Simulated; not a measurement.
A plane-wave DFT run (scalar-relativistic PAW potentials unless the input names others): input and command.

```yaml
crystal:
  lattice:
    - [0.0, 2.33835, 2.227]
    - [2.33835, 0.0, 2.227]
    - [2.33835, 2.33835, 0.0]
  atoms:
    - { symbol: Ta, position: [0.0, 0.0, 0.0] }
    - { symbol: C, position: [0.5, 0.5, 0.5] }
basis:
  ecutwfc: 420
kpoints:
  mp_grid: { grid: [18, 18, 18] }
hamiltonian:
  xc: pbesol
scf:
  occupations: { method: gaussian, width: 0.15 }
  NELM: 400
  max_iter: 75
output:
  forces: true
  eigenvalues: true
  stress: true
```

```bash
dft run input.yaml --threads 1 --pin off --max-ram 2560MiB --backend cpu --events-out ev --progress --plain --runs-dir out
```

Task: What will the program do with this input?

Result: The program refuses it, because of a keyword of another program (scf.NELM: not typed → 400). Without that key it is accepted.

Abridged log:
```
Error: YAML parse error: error: line 17 column 3: unknown field `NELM`, expected one of max_iter, algorithm, n_extra_bands, self_checks, convergence, lower_state_search, omitted_lower_state_checks, lower_solution_reach, mixing, occupations, eigensolver, initial_density, exx
  --> <input>:17:3
   |
15 | scf:
16 |   occupations: { method: gaussian, width: 0.15 }
17 |   NELM: 400
   |   ^ unknown field `NELM`, expected one of max_iter, algorithm, n_extra_bands, self_checks, convergence, lower_state_search, omitted_lower_state_checks, lower_solution_reach, mixing, occupations, eigensolver, initial_density, exx
18 |   max_iter: 75
19 | output:
   |
```